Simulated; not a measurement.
Levels at Γ against strain in CuCl

```yaml
crystal:
  lattice:
    - [3.91000, 0.00000, 0.00000]
    - [-1.95500, 3.38616, 0.00000]
    - [0.00000, 0.00000, 6.42000]
  atoms:
    - { symbol: Cu, position: [0.33333, 0.66667, 0.00000] }
    - { symbol: Cu, position: [0.66667, 0.33333, 0.50000] }
    - { symbol: Cl, position: [0.33333, 0.66667, 0.38500] }
    - { symbol: Cl, position: [0.66667, 0.33333, 0.88500] }
```

Atom numbers follow the list: Cu1, Cu2, Cl3, Cl4.

The cell is COD entry 9008865, as deposited and not checked against the literature; nothing was relaxed.

All numbers below come from DFT, PBE, all-electron LAPW, scalar-relativistic.

Numerical set-up: a Γ-centred 12×12×7 k mesh, Fermi–Dirac smearing of 0.03 eV, basis error target 1 meV/atom, no spin polarisation.

The cell is scaled evenly. Fractional coordinates are held (clamped ions).

Only quantities that a quadratic follows smoothly over the whole series are listed; rougher ones are left out.

```csv
ln(V/Vcell),direct gap at Γ (eV),smallest gap on mesh and path (eV)
-0.0619,0.544,0.544
-0.0408,0.507,0.507
-0.0202,0.473,0.473
-0.0101,0.457,0.457
0.0000,0.442,0.442
0.0100,0.427,0.427
0.0392,0.387,0.387
0.0583,0.363,0.363
```

Task: Fit the series and give the slopes at zero strain.

Result: Least-squares fits y = p0 + p1 x + p2 x² to the rows give direct gap at Γ (eV): p1 = -1.5, p2 = 2.5; smallest gap on mesh and path (eV): p1 = -1.5, p2 = 2.5. So dEg/dln V = -1.5 eV for the direct gap at Γ, the fundamental gap of this crystal. Semilocal gaps are too small, but their slopes carry over better.

Task: One run, at ln(V/Vcell) = 0.0198, is withheld. Predict its row.

Result: The fits give 0.413, 0.413; the run gave 0.413, 0.413.

Run times: 9 timed runs behind this (inputs of 4 atoms) needed 60 s to 1.8 min of wall time each (median 74 s), on one thread of Intel Xeon 6975P-C (Granite Rapids) or Intel Xeon Platinum 8488C (Sapphire Rapids), where recorded. Launch command of the longest: `dft run input.yaml --threads 1 --pin off --max-ram 6144MiB --backend cpu --events-out ev --progress --plain --runs-dir out`. Some hosts were shared, so the times are rough. The program was a development build.
